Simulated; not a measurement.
Here is a calculation.

File input.yaml:

```yaml
crystal:
  lattice:
    - [3.733561482, 0.0, 0.0]
    - [-1.866780741, 3.23335909, 0.0]
    - [0.0, 0.0, 6.0204833131]
  atoms:
    - { symbol: Sn, position: [0.0, 0.0, 0.0] }
    - { symbol: S, position: [0.6666666667, 0.3333333333, 0.75] }
    - { symbol: S, position: [0.3333333333, 0.6666666667, 0.25] }
hamiltonian:
  xc: blyp
  pseudopotentials: { kind: paw }
  dispersion: d3bj
kpoints:
  mp_grid: { grid: [8, 8, 5] }
scf:
  occupations: { method: fermi_dirac, width: 0.15 }
output:
  forces: true
  stress: true
  eigenvalues: true
  xc_energy_on_converged_density: [lda, pbe, pbesol, rpbe, revpbe, r2scan]
basis:
  ecutrho_ratio: 4
```

Potentials or basis: built-in PAW.

Run with:

```console
$ dft run input.yaml --threads 2 --pin off --max-ram 5120MiB --backend cpu --events-out ev --progress --plain --runs-dir out
```

Task: Estimate the band gap on the k mesh.

Result: 1.25 eV, indirect (least direct gap 1.44 eV).

Task: Estimate the largest force.

Result: 0.137 eV/Å.

Task: Predict the pressure.

Result: -2.4 GPa.

Forces in eV/Å, atoms in the order of the input:
```
Sn   0.000  0.000  0.000
S    0.000  0.000  0.137
S    0.000  0.000 -0.137
```

Caveat: odd divisions of the mesh miss points on the zone boundary, where band edges often lie, so the gap on the mesh can be too wide; spin-orbit coupling is left out, which moves the levels of the heavy elements; the PAW data sets come from PBE, with cores solved anew for the run's functional, which leaves a small shift of forces and pressure. A k mesh can miss the band edges.

A run of the calculation behind this (3 atoms in its input) took 1.5 s (wall time) on 2 threads of Intel Xeon Platinum 8559C (Emerald Rapids), with a peak memory of 0.52 GiB. The host was shared, so the time is rough. The program was a development build.
